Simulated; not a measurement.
Level of theory: DFT PBE, scalar-relativistic, plane waves, PAW. All cells share a 420 eV cutoff and Γ-centred k meshes spaced about 0.3 Å⁻¹ or finer (0.25 for metals, 2π included). No spin polarisation.

Temperature and zero-point effects are left out.

Two forms of LaPt2 were relaxed alike.

A.

```yaml
crystal:
  lattice:
    - [4.51134, 0.00000, 0.00000]
    - [-2.25567, 3.90694, 0.00000]
    - [0.00000, 0.00000, 3.96055]
  atoms:
    - { symbol: La, position: [0.00000, 0.00000, 0.00000] }
    - { symbol: Pt, position: [0.33333, 0.66667, 0.50000] }
    - { symbol: Pt, position: [0.66667, 0.33333, 0.50000] }
```

B.

```yaml
crystal:
  lattice:
    - [0.00000, 3.93103, 3.93103]
    - [3.93103, 0.00000, 3.93103]
    - [3.93103, 3.93103, 0.00000]
  atoms:
    - { symbol: La, position: [0.00000, 0.00000, 0.00000] }
    - { symbol: La, position: [0.25000, 0.25000, 0.25000] }
    - { symbol: Pt, position: [0.62500, 0.62500, 0.62500] }
    - { symbol: Pt, position: [0.12500, 0.62500, 0.62500] }
    - { symbol: Pt, position: [0.62500, 0.62500, 0.12500] }
    - { symbol: Pt, position: [0.62500, 0.12500, 0.62500] }
```

Problem. Which form is favoured at zero pressure, and by what margin per atom?

Solution. B is lower, by 89 meV/atom. A has the AlB2 type, space group P6/mmm (No. 191), 23.3 Å³/atom and no gap on its mesh; B has the cubic Laves (C15) type, space group Fd-3m (No. 227), 20.2 Å³/atom and no gap. Counting all near atoms (those within 1.25 times the shortest distance at each site; a plus sign parts nearer from farther groups), A has La 12+2, Pt 3 and B has La 16, Pt 6+6. The denser one is the lower, and pressure would at first widen the difference. In A, La has 12 Pt at 3.27 Å, 2 La at 3.96 Å and 6 La at 4.51 Å; around Pt lie 3 Pt at 2.60 Å and 6 La at 3.27 Å. In B, around La lie 12 Pt at 3.26 Å and 4 La at 3.40 Å; Pt has 6 Pt at 2.78 Å and 6 La at 3.26 Å. Both come from trial cells of a structure search. B has the structure into which a cell as deposited in COD relaxes.

These runs have no spin–orbit coupling, which can matter for Pt. A magnetic state wasn't ruled out in cells without spin, among them P6/mmm. Cells relaxed within their symmetry can be saddle points.

Wall time of the runs, where recorded: PBE cell relaxation (4 runs, 3 to 6 atoms), 28 to 55 s each on one thread; PBE phonon run, 15 min on 3 threads. They ran on AMD EPYC 7R43 (Zen 3). Launch command of the longest: `dft run input.yaml --threads 3 --pin off --max-ram 7680MiB --backend cpu --events-out ev --progress --plain --runs-dir out`. The times give a sense of scale, and aren't a controlled comparison. The hosts were shared with other jobs. The program was a development build.
